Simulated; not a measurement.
## How much do the gradients of MgIn2O4 depend on the method?

Cell: a computed structure from the Materials Project (it need not be an observed phase), whose atoms a relaxation with PBE at fixed cell left in place.

```cif
data_MgIn2O4
_symmetry_space_group_name_H-M 'Fd-3m:1'
_symmetry_Int_Tables_number 227
_cell_length_a 9.0597
_cell_length_b 9.0597
_cell_length_c 9.0597
_cell_angle_alpha 90.000
_cell_angle_beta 90.000
_cell_angle_gamma 90.000
loop_
_atom_site_label
_atom_site_type_symbol
_atom_site_symmetry_multiplicity
_atom_site_Wyckoff_symbol
_atom_site_fract_x
_atom_site_fract_y
_atom_site_fract_z
Mg Mg 8 b 0.2500 0.2500 0.7500
In In 16 c 0.6250 0.3750 0.8750
O O 32 e 0.8691 0.8691 0.3691
```

One atom of each set is listed; the run and its k-mesh use a cell of 14 atoms with edges of 6.41, 6.41, 6.41 Å.

First run. Method: Kohn–Sham DFT, PBE, plane waves and PAW, scalar-relativistic, 420 eV cutoff, Γ-centred 4×4×4 k-points, Fermi–Dirac smearing 0.02 eV.

```json
{"site": "In", "V_zz (10²¹ V/m²)": "-1.54", "η": "0.00"}
{"site": "O", "V_zz (10²¹ V/m²)": "0.70", "η": "0.00"}
```

Second run. The same atoms and settings, except that the functional is r2SCAN and the cutoff is 500 eV.

Question: Given the first result, estimate the second.

Answer: 

| site | V_zz | η | change of V_zz |
| --- | --- | --- | --- |
| In | -1.42 | 0.00 | +0.12 |
| O | 0.66 | 0.00 | -0.04 |

The largest change of V_zz is on In, from -1.54 to -1.42. In per cent, |V_zz| changes by -8 on In, -5 on O (all sites that start above 0.5). Sites without a gradient aren't listed.

Without spin–orbit coupling (the program notes it for In) the gradients can shift by some per cent, and by up to a factor of two, as the program warns.
For the second run: At this cell the r2SCAN pressure is -6 GPa, so with r2SCAN the cell would shrink if it were relaxed. The entry's cell may itself be off. The largest force is 0.3 eV/Å, so the atoms aren't at the calculated equilibrium and relaxing them would move these values.

Of two timed runs behind this (inputs of 14 atoms), the shorter took 24 s of wall time and the longer 44 s, on one thread of Arm Neoverse N1. Launch command: `dft run input.yaml --threads 1 --pin off --max-ram 2560MiB --backend cpu --events-out ev --progress --plain --runs-dir out`. The hosts were shared, and the program was a development build.
